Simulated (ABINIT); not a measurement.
A run of ABINIT 10.8.3 (patched build) is set up as follows.

run.abi

```
pp_dirpath "./"
pseudos "As.upf, Al.upf"

acell 3*1.0 Angstrom
rprim
     0.0000000000     2.8304000000     2.8304000000
     2.8304000000     0.0000000000     2.8304000000
     2.8304000000     2.8304000000     0.0000000000
ntypat 2
znucl 33 13
natom 2
typat 1 2
chkprim 0
chksymtnons 0
tolsym 1.0e-6
xred
            3/4            3/4            3/4
            0.0            0.0            0.0

ecut 1142.878222 eV
ecutsm 0.5

kptopt 1
ngkpt 6 6 6
nshiftk 1
shiftk 0.0 0.0 0.0

ixc 11

nband 13
occopt 3
tsmear 0.05 eV

nstep 80
tolvrs 1.0e-12

iomode 3
prteig 0
prtebands 0
prtwf 0
prtden 0

ionmov 2
optcell 2
ntime 50
tolmxf 2.0e-5
dilatmx 1.08
```

Potentials or basis: PseudoDojo NC SR PBE v0.4.1 standard.

Command:

```console
$ abinit run.abi > log 2>&1
```

**Question.** Predict the relaxed cell.

**Answer.** a = 4.051 Å, b = 4.051 Å, c = 4.051 Å, α = 60.00°, β = 60.00°, γ = 60.00°.

**Question.** Estimate the relaxed volume.

**Answer.** 23.50 Å³/atom.

Final structure:
```cif
data_structure
_symmetry_space_group_name_H-M 'P 1'
_symmetry_Int_Tables_number 1
_cell_length_a 4.0505
_cell_length_b 4.0505
_cell_length_c 4.0505
_cell_angle_alpha 60.000
_cell_angle_beta 60.000
_cell_angle_gamma 60.000
_cell_volume 46.99
loop_
_atom_site_label
_atom_site_type_symbol
_atom_site_fract_x
_atom_site_fract_y
_atom_site_fract_z
_atom_site_occupancy
As1 As 0.75000 0.75000 0.75000 1
Al1 Al 0.00000 0.00000 0.00000 1
```

PBE usually gives volumes a little too large and moduli too small. Zero-point motion and thermal expansion aren't in these numbers.

Run time: the PBE cell relaxation behind this (2 atoms in its input) took 2.4 min (wall time) on one thread of Intel Xeon at 2.7 GHz. The host was shared, so the time is rough.
